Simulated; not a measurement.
TaMo (Cmmm): electronic heat capacity and spin susceptibility from the density of states

The calculation used an electronic-structure code, DFT r2SCAN, scalar-relativistic, plane waves, PAW.

Settings: cutoff 500 eV, Γ-centred mesh 16×16×10 on the computed 2-atom cell, Gaussian smearing of 0.10 eV; no spin polarisation.

Relaxed cell: Cmmm, a = 3.223 Å, b = 4.652 Å, c = 4.453 Å, α = 90.00°, β = 90.00°, γ = 90.00°, 2 atoms in the primitive cell. Whether it is the stable form of this composition wasn't checked.

The density of states at the Fermi level is 1.473 states/eV in the cell of 2 atoms (1 formula unit; both spins, tetrahedra on a 24×24×15 mesh).

Question: What Sommerfeld coefficient and Pauli susceptibility does this give?

Answer: Per formula unit N(E_F) = 1.473 states/eV. γ = (π²/3) k_B² N(E_F) N_A = 2.357 mJ/(mol K²) per state/eV, so γ = 3.5 mJ/(mol K²), a mole of formula units. χ_P = μ_B² N(E_F) N_A = 3.23×10⁻⁵ emu/mol per state/eV gives 4.8×10⁻⁵ emu/mol. This is the bare band result: a measured γ of the same phase is as a rule larger by a factor 1 + λ from phonons and spin fluctuations, the spin part of χ is larger by the Stoner factor, and a measured χ also holds orbital and core terms. N(E_F) at one energy is sensitive to the mesh where the density of states has sharp peaks.

Spin-orbit coupling is left out, which matters for the bands of heavy elements.

Timing: the r2SCAN single point behind this (2 atoms in its input) took 98 s of wall time on one thread (processor not recorded). The program was a development build.
